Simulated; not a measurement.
## CrAgS2 (R3m): U = 1 eV on Cr d

Computed with DFT, LDA+U, all-electron LAPW, scalar-relativistic.

Command: `dft run input.yaml --threads 2 --pin off --max-ram 6144MiB --backend cpu --events-out ev --progress --plain --runs-dir out`

```yaml
crystal:
  lattice:
    - [1.7487, 1.0096124157, 6.827]
    - [-1.7487, 1.0096124157, 6.827]
    - [0.0, -2.0192248315, 6.827]
  atoms:
    - { symbol: Cr, position: [0.0, 0.0, 0.0], spin: 3.0 }
    - { symbol: Ag, position: [0.156, 0.156, 0.156] }
    - { symbol: S, position: [0.2713, 0.2713, 0.2713] }
    - { symbol: S, position: [0.7341, 0.7341, 0.7341] }
magnetization:
  spin_polarized: true
kpoints:
  mp_grid: { grid: [11, 11, 11] }
scf:
  occupations: { method: fermi_dirac, width: 0.08 }
hamiltonian:
  xc: lda
  pseudopotentials: { kind: all_electron, lapw: { basis_error: 0.001 } }
  hubbard: { sites: [{ species: Cr, l: d, u_eff: 1 }] }
output:
  forces: true
  stress: true
  eigenvalues: true
  hubbard: { sites: [{ species: Cr, l: d }, { species: Ag, l: d }] }
  populations: true
```

Log:

```
Cr: projections on atomic orbitals take those of the free atom 1s2 2s2 2p6 3s2 3p6 3d5 4s1, of charge +0.00 (hamiltonian.pseudopotentials.projection_atoms)
Ag: projections on atomic orbitals take those of the free atom 1s2 2s2 2p6 3s2 3p6 3d10 4s2 4p6 4d10 5s1, of charge +0.00 (hamiltonian.pseudopotentials.projection_atoms)
S: projections on atomic orbitals take those of the free atom 1s2 2s2 2p6 3s2 3p4, of charge +0.00 (hamiltonian.pseudopotentials.projection_atoms)
LAPW: plane waves up to 8.706 Å⁻¹, error target 1.0e-3 eV per atom; small_component_spin mean_spin; S in spheres of 1.029 Å, 14 of its electrons in bands, Dirac shells []; Cr in spheres of 1.332 Å, 14 of its electrons in bands, Dirac shells []; Ag in spheres of 1.332 Å, 29 of its electrons in bands, Dirac shells [] (how accurate: hamiltonian.pseudopotentials.lapw.basis_error, Limitations)
Engine: dft
Pseudopotentials: kind: all_electron
Pseudopotential: Cr, LAPW, valence charge 14, lapw/all_electron/scalar/gaussian/Cr, Koelling and Harmon's equation, gaussian nucleus
Pseudopotential: Ag, LAPW, valence charge 29, lapw/all_electron/scalar/gaussian/Ag, Koelling and Harmon's equation, gaussian nucleus
Pseudopotential: S, LAPW, valence charge 14, lapw/all_electron/scalar/gaussian/S, Koelling and Harmon's equation, gaussian nucleus
Functional definition: SPW92
  exchange = slater_x
  correlation = pw_c
Crystal: 4 atoms, lattice volume = 72.319 Å³
Basis set: ecut = 288.75318854365224 eV, 805 PW (Γ), FFT grids on a1−a3, a2−a3, a3, exchange–correlation at level 2
Bands: 45, of which v1, the nominal top of the filled ones, is band 36 counted from 1 (35 counted from 0)
Symmetry: 6 space group operations
Space group: R3m (ITA 160), of the structure as read, at distance tolerance 4.2e-5 Å
Magnetic group: BNS 160.65 (UNI 1295), of the structure as read, at distance tolerance 4.2e-5 Å
k-points: 146 of 1331 (time reversal used)
Non-local potential: Cr, projectors of the file, none
Non-local potential: Ag, projectors of the file, none
Non-local potential: S, projectors of the file, none
Initial density: superposition of atomic densities (chi_scale 0.1, normalization cell, long waves kept (reshape's long-wave potential 0.13 eV rms))
Starting moments: Σ|m| = 3 μB on 1 of 4 sites
Initial wavefunctions: plane waves of lowest kinetic energy (no species holds an atomic orbital)
Functional: x = slater, c = lda
iter 1 solved again at ethr=5.64e-3 eV; its pass at ethr=1.00e-1 eV (dr2=4.00e0 eV) is discarded
SCF iter   1: F=—  HF=-194728.670904 eV  |F-HF|=—  |Δ(HF+E_count)|=         —  Δρ=3.14e-2 (↑2.92e-2 ↓3.14e-2)  dr2=4.01e0  dr2_m=1.16e-2  M=2.893 μB ∫|m|=3.018 μB  β_m=0.30  ethr=5.64e-3  ⟨swp⟩=2.0  Hψ=85189  notcnv=0
preconditioner: auto → Kerker (q_TF=auto, 2.720 Å⁻¹)  [metal: Δε(μ)=0.061 eV  Ē_g=9.736 eV  σ=0.080 eV  W_gap=0.19  n_scr=28 (ndim 8)  ℏωp=23.5 eV  f_vac=0.046  D(μ)=1.01/eV (n_scr^D=2)]
spin=Collinear: Kerker preconditioning applied to the charge; magnetization (m = ρ↑ − ρ↓) channel mixes plain (no charge-response kernel on spin).
[...]
  atom   1  Cr     0.00000000    -0.00000000     0.10523469
  atom   2  Ag     0.00000000     0.00000000    -0.42147562
  atom   3  S     -0.00000000    -0.00000000     0.50701678
  atom   4  S      0.00000000     0.00000000    -0.19084470
  max |Σ_I F_I| component: 6.88e-5 eV/Å
--- Stress (GPa, compression-positive) ---
       -5.456370      -0.000000       0.000000
       -0.000000      -5.456370       0.000000
        0.000000       0.000000      -7.719545
  P = ⅓ Tr σ = -6.2108 GPa (-62.108 kbar)
--- Band table (eV; the first three rows and the last of 292) ---
  k-point 0 ↑: bands = ["-343.9121", "-343.9121", "-343.8703", "-343.8703", "-343.8662", "-193.5919", "-193.5190", "-139.3052", "-139.2817", "-139.2817", "-139.2401", "-139.2009", "-139.2009", "-80.2340", "-61.1478", "-43.8689", "-43.7723", "-43.7723", "-32.8499", "-32.8153", "-32.8153", "-3.2193", "-1.7775", "4.3580", "6.1264", "6.7814", "6.7814", "7.0998", "7.0998", "7.4100", "7.4100", "9.2307", …
  k-point 1 ↑: bands = ["-343.9121", "-343.9121", "-343.8703", "-343.8703", "-343.8662", "-193.5919", "-193.5190", "-139.3052", "-139.2817", "-139.2817", "-139.2401", "-139.2009", "-139.2009", "-80.2339", "-61.1476", "-43.8689", "-43.7731", "-43.7725", "-32.8496", "-32.8176", "-32.8159", "-3.1311", "-1.7478", "4.4622", "6.1569", "6.7139", "6.7853", "6.9564", "7.1072", "7.3078", "7.4652", "9.0528", …
  k-point 2 ↑: bands = ["-343.9121", "-343.9121", "-343.8703", "-343.8703", "-343.8662", "-193.5919", "-193.5190", "-139.3052", "-139.2817", "-139.2817", "-139.2401", "-139.2009", "-139.2009", "-80.2338", "-61.1471", "-43.8686", "-43.7755", "-43.7731", "-32.8487", "-32.8238", "-32.8174", "-2.8791", "-1.6675", "4.7448", "6.1642", "6.4365", "6.7009", "6.7621", "7.1770", "7.2025", "7.5903", "8.4665", …
  k-point 145 ↓: bands = ["-343.9131", "-343.9131", "-343.8721", "-343.8721", "-343.8626", "-193.6053", "-193.5455", "-139.3198", "-139.3001", "-139.3001", "-139.2667", "-139.2375", "-139.2375", "-80.2359", "-58.2583", "-43.8665", "-43.7770", "-43.7764", "-30.0707", "-29.9874", "-29.9853", "-2.9148", "-1.9775", "5.2696", "6.5672", "6.7606", "6.8947", "7.1175", "7.1571", "7.3732", "8.6388", "8.6919 …
Occupation matrices written to <dir>
--- Löwdin populations: 4 sites ---
  site symbol       q [e]    m [muB]
     0     Cr     23.3504     3.1039
     1     Ag     46.4856     0.0219
     2      S     16.3876    -0.1202
     3      S     16.5339    -0.0473
  spilling = 0.002354 (of n_electrons = 103.000000)
--- Occupation matrices: 2 shells (run DFT+U table (ortho-atomic); ε = 8.83e-3) ---
  Cr0 d_3D: site group C3v (3m)
  Cr0 d_3D up     Tr n = 3.9423  λ = 0.507 0.507 0.975 0.975 0.978  [2× xz 0.35 (Eg 1.00) E(1.00) | 3× z2 0.33 (T2g 1.00) E(0.67)]
  Cr0 d_3D dn     Tr n = 0.8818  λ = 0.089 0.100 0.100 0.297 0.297  [z2 1.00 (T2g 1.00) A1(1.00) | 2× x2-y2 0.35 (T2g 1.00) E(1.00) | 2× xz 0.35 (Eg 1.00) E(1.00)]
  Ag1 d_4D: site group C3v (3m)
  Ag1 d_4D up     Tr n = 4.9202  λ = 0.972 0.980 0.980 0.994 0.994  [3× z2 0.33 E(0.67) | 2× x2-y2 0.45 E(1.00)]
  Ag1 d_4D dn     Tr n = 4.9246  λ = 0.965 0.985 0.985 0.995 0.995  [z2 1.00 A1(1.00) | 2× xz 0.43 E(1.00) | 2× x2-y2 0.43 E(1.00)]
  Tr n, λ and their labels are of the run-group-symmetrised matrices; stabiliser: 6 of 12 elements of G0×{1,Θ} (closed), max defect 3.2e-15 at τ = 1.9e-3
```

occupations.tsv:

```
# site	symbol	l	channel	k	occupation	cluster	real_ylm_label	real_ylm_weight	cubic_label	cubic_weight	pseudocubic_irrep	site_irrep	w_site_irrep	cell_site_irrep	w_cell_site_irrep
# projection_atom_Cr: 1s2 2s2 2p6 3s2 3p6 3d5 4s1
# projection_atom_Ag: 1s2 2s2 2p6 3s2 3p6 3d10 4s2 4p6 4d10 5s1
# projection_atom_S: 1s2 2s2 2p6 3s2 3p4
# site_irrep/w_site_irrep = the cluster's dominant irrep under the shell's site group (Mulliken, in the setting of the per-shell frame z, x; double-valued rows on a spinor block under rep=spin_orbital) and its weight, the cluster's purity; - without a site group
# cell_site_irrep/w_cell_site_irrep = the same under the site's group on the run's cell, the crystal's operations that keep its lattice, with its own per-shell comment where it differs; - as there, and where that group is no smaller or either group is refused
# basis = run DFT+U table (ortho-atomic)
# labels = run-group-symmetrised matrices
# epsilon = 0.0088303 provisional = false under_converged = false
# stabiliser = 6/12 closed max_defect = 3.18e-15 tolerance = 0.0018732
# site 0 Cr l=2_3D: orbit=0, site group C3v (3m), |G|=6, z=[0.000000, -0.000000, 1.000000], x=[0.866025, 0.500000, 0.000000], rep=spin
0	Cr	2_3D	up	0	0.506828	0	xz	0.3524	xz	0.3524	Eg	E	1.0000	-	-
0	Cr	2_3D	up	1	0.506828	0	xz	0.3524	xz	0.3524	Eg	E	1.0000	-	-
0	Cr	2_3D	up	2	0.975343	1	z2	0.3333	z2	0.3333	T2g	E	0.6667	-	-
0	Cr	2_3D	up	3	0.975343	1	z2	0.3333	z2	0.3333	T2g	E	0.6667	-	-
0	Cr	2_3D	up	4	0.977923	1	z2	0.3333	z2	0.3333	T2g	E	0.6667	-	-
# Tr n = 3.942266
0	Cr	2_3D	dn	0	0.088692	0	z2	1.0000	z2	1.0000	T2g	A1	1.0000	-	-
0	Cr	2_3D	dn	1	0.099765	1	x2-y2	0.3460	x2-y2	0.3460	T2g	E	1.0000	-	-
0	Cr	2_3D	dn	2	0.099765	1	x2-y2	0.3460	x2-y2	0.3460	T2g	E	1.0000	-	-
0	Cr	2_3D	dn	3	0.296791	2	xz	0.3460	xz	0.3460	Eg	E	1.0000	-	-
0	Cr	2_3D	dn	4	0.296791	2	xz	0.3460	xz	0.3460	Eg	E	1.0000	-	-
# Tr n = 0.881804
# site 1 Ag l=2_4D: orbit=1, site group C3v (3m), |G|=6, z=[0.000000, -0.000000, 1.000000], x=[0.866025, 0.500000, 0.000000], rep=spin
1	Ag	2_4D	up	0	0.972035	0	z2	0.3333	z2	0.3333	-	E	0.6667	-	-
1	Ag	2_4D	up	1	0.980484	0	z2	0.3333	z2	0.3333	-	E	0.6667	-	-
1	Ag	2_4D	up	2	0.980484	0	z2	0.3333	z2	0.3333	-	E	0.6667	-	-
1	Ag	2_4D	up	3	0.993581	1	x2-y2	0.4514	x2-y2	0.4514	-	E	1.0000	-	-
1	Ag	2_4D	up	4	0.993581	1	x2-y2	0.4514	x2-y2	0.4514	-	E	1.0000	-	-
# Tr n = 4.920165
1	Ag	2_4D	dn	0	0.965027	0	z2	1.0000	z2	1.0000	-	A1	1.0000	-	-
1	Ag	2_4D	dn	1	0.984809	1	xz	0.4299	xz	0.4299	-	E	1.0000	-	-
1	Ag	2_4D	dn	2	0.984809	1	xz	0.4299	xz	0.4299	-	E	1.0000	-	-
1	Ag	2_4D	dn	3	0.995000	2	x2-y2	0.4299	x2-y2	0.4299	-	E	1.0000	-	-
1	Ag	2_4D	dn	4	0.995000	2	x2-y2	0.4299	x2-y2	0.4299	-	E	1.0000	-	-
# Tr n = 4.924644
```

populations.tsv:

```
# site	symbol	l	j	q_up	q_dn
# orbitals = lowdin
# n_electrons = 103.000000
# spilling = 0.002354
# projection_atom_Cr: 1s2 2s2 2p6 3s2 3p6 3d5 4s1
# projection_atom_Ag: 1s2 2s2 2p6 3s2 3p6 3d10 4s2 4p6 4d10 5s1
# projection_atom_S: 1s2 2s2 2p6 3s2 3p4
0	Cr	0_1S	-	0.999993	0.999993
0	Cr	0_2S	-	0.999652	0.999674
0	Cr	0_3S	-	0.990240	0.990961
0	Cr	0_4S	-	0.296331	0.251981
0	Cr	1_2P	-	2.999984	2.999994
0	Cr	1_3P	-	2.998701	2.998810
0	Cr	2_3D	-	3.942266	0.881804
1	Ag	0_1S	-	0.999999	0.999999
1	Ag	0_2S	-	0.999985	0.999985
1	Ag	0_3S	-	0.999757	0.999753
1	Ag	0_4S	-	0.996157	0.996109
1	Ag	0_5S	-	0.338585	0.312203
1	Ag	1_2P	-	2.999999	2.999999
1	Ag	1_3P	-	2.999986	2.999986
1	Ag	1_4P	-	2.999146	2.999202
1	Ag	2_3D	-	4.999991	4.999991
1	Ag	2_4D	-	4.920165	4.924644
2	S	0_1S	-	0.999954	0.999951
2	S	0_2S	-	0.997369	0.997140
2	S	0_3S	-	0.873061	0.872514
2	S	1_2P	-	2.999714	2.999664
2	S	1_3P	-	2.263560	2.384636
3	S	0_1S	-	0.999963	0.999959
3	S	0_2S	-	0.997950	0.997681
3	S	0_3S	-	0.894042	0.887540
3	S	1_2P	-	2.999759	2.999713
3	S	1_3P	-	2.351605	2.405728
```

Site moments (μB): Cr1 2.97, Ag2 0.01, S3 -0.07, S4 -0.04. Cell moment 3.00 μB.

The magnetic group in the log treats spin as a scalar label, without spin–orbit coupling.

These are results for the start and cell typed. The real compound can order otherwise, in a larger cell, or not at all, since semilocal functionals without spin fluctuations often overstate magnetism; near a collapse of the moment, mesh and smearing move it by tens of per cent.

It took 5.2 min on 2 threads of Intel(R) Xeon(R) Platinum 8175M CPU @ 2.50GHz (Skylake/Cascade Lake), on a shared host, peak memory 1.8 GiB.
